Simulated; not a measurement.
RbGeBr3: 87Rb NMR of the central transition

Cell: a computed structure from the Materials Project (it need not be an observed phase).

```cif
data_RbGeBr3
_symmetry_space_group_name_H-M 'Pna2_1'
_symmetry_Int_Tables_number 33
_cell_length_a 8.2669
_cell_length_b 7.6283
_cell_length_c 11.3034
_cell_angle_alpha 90.000
_cell_angle_beta 90.000
_cell_angle_gamma 90.000
loop_
_atom_site_label
_atom_site_type_symbol
_atom_site_symmetry_multiplicity
_atom_site_Wyckoff_symbol
_atom_site_fract_x
_atom_site_fract_y
_atom_site_fract_z
Rb Rb 4 a 0.4136 0.9665 0.7497
Ge Ge 4 a 0.4660 0.4825 0.5205
Br9 Br 4 a 0.7882 0.3294 0.0394
Br12 Br 4 a 0.8178 0.2972 0.4664
Br15 Br 4 a 0.4940 0.4204 0.7392
```

One atom of each set is listed.

The numbers come from a DFT calculation (PBE, plane waves and PAW, scalar-relativistic, 420 eV cutoff, Γ-centred 4×4×3 k-points, Fermi–Dirac smearing 0.02 eV).

87Rb has I = 3/2 and Q = 133.5 mb (Pyykkö 2018); at 16.4 T its Larmor frequency is ν₀ = 229.3 MHz. Only the quadrupole interaction is simulated: positions count from each site's isotropic chemical shift, and J coupling is left out, as are shift anisotropy and dipolar coupling, which fast spinning averages.

Problem. Give C_Q, η, the quadrupolar product P_Q = |C_Q|(1 + η²/3)^½, the second-order isotropic shift and the breadth of the pattern (fast magic-angle spinning) for each Rb site.

Solution. 

```tsv
site	first shell	C_Q (MHz)	η	P_Q (MHz)	δ_QIS (ppm)	breadth (kHz)
Rb	9 Br at 3.53–4.22 Å	2.24	0.64	2.38	-2.70	1.43
```

δ_QIS = −(ν_Q²/30ν₀²)[I(I+1) − 3/4](1 + η²/3) × 10⁶ ppm with ν_Q = 3|C_Q|/[2I(2I−1)]; it falls as 1/B₀² in ppm, and the breadth as 1/B₀ in kHz.

Without spin–orbit coupling (the program notes it for Rb) the gradients can shift by some per cent, and by up to a factor of two, as the program warns.

Cost: the run behind this (20 atoms in its input) took 3.6 min (wall time) on one thread of Arm Neoverse V2. Command: `dft run input.yaml --threads 1 --pin off --max-ram 2560MiB --backend cpu --events-out ev --progress --plain --runs-dir out`. The host was shared, so the time is rough. The program was a development build.
